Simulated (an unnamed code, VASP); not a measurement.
**V in VASP and in the unnamed code**

File INCAR:

```
SYSTEM = V
PREC = Accurate
ENCUT = 600
EDIFF = 1E-7
ISMEAR = 0
SIGMA = 0.1
LREAL = .FALSE.
LASPH = .TRUE.
NELM = 150
ALGO = Normal
ISIF = 3
LWAVE = .FALSE.
LCHARG = .FALSE.
ISPIN = 2
MAGMOM = 0.22
LORBIT = 11
LMAXMIX = 4
GGA = PS
IBRION = 2
NSW = 80
EDIFFG = -0.05
```

Contents of KPOINTS:

```
regular mesh
0
G
  8 8 8
  0 0 0
```

POSCAR

```
V
1.0
    0.0000000000      2.1395283942      2.1395283942
    2.1395283942      0.0000000000      2.1395283942
    2.1395283942      2.1395283942      0.0000000000
V
1
Direct
    0.0000000000      0.0000000000      0.0000000000
```

Input for the unnamed code:

```yaml
crystal:
  lattice:
    - [0.0, 2.1395283942, 2.1395283942]
    - [2.1395283942, 0.0, 2.1395283942]
    - [2.1395283942, 2.1395283942, 0.0]
  atoms:
    - { symbol: V, position: [0.0, 0.0, 0.0], spin: 0.22 }
basis:
  ecutwfc: 420
kpoints:
  mp_grid: { grid: [8, 8, 8] }
hamiltonian:
  xc: pbesol
scf:
  occupations: { method: gaussian, width: 0.1 }
output:
  forces: true
  stress: true
  eigenvalues: true
  populations: true
magnetization:
  spin_polarized: true
relax:
  adjacent_minimum: "off"
  f_tol: 0.05
  max_steps: 60
  cell: { stress_tol: 0.5 }
```

Alike in both runs: task relaxation of cell and atoms; functional PBEsol; k mesh 8 × 8 × 8; occupations gaussian, width 0.1 eV; collinear spin.

|  | VASP | unnamed code |
| --- | --- | --- |
| version | VASP 6.6.1 | unnamed code |
| potentials or method | VASP PAW PBE potentials, release 64 (V_sv) | scalar-relativistic, plane waves, PAW |
| plane-wave cutoff (eV) | 600 | 420 |
| valence electrons in the cell | 13 | 13 |

|  | VASP | unnamed code | unnamed code less VASP |
| --- | --- | --- | --- |
| gap on the k mesh at the Fermi level, each at its own relaxed structure (eV) | none | none | - |
| net moment per atom (μB) | 0.00 | 0.00 | 0.000 |
| relaxed volume (Å³/atom) | 13.47 | 13.41 | -0.060 |
| relaxed cell length with the largest relative difference (Å) | 2.671 | 2.667 | -0.0039 |
| energy change over the relaxation (meV/atom) | -887 | -889 | -2.0 |

A gap of «none» marks a metal or a gap that the smearing closes. The unnamed code warned: «seeded_moment_not_kept».

Caveats: the volume moved by over 15 % (VASP); the PAW data sets were made with another functional, which shifts forces and pressure a little (VASP).

Run times:

- unnamed code: 7 s of wall time on 1 thread of an Arm Neoverse V2, started by `dft run input.yaml --threads 1 --pin off --max-ram 2560MiB --backend cpu --events-out ev --progress --plain --runs-dir out`.

Each time is that of a single run on a shared host, so it is rough. The unnamed code's time covers its whole relaxation, of 6 steps. The unnamed code was a development build.
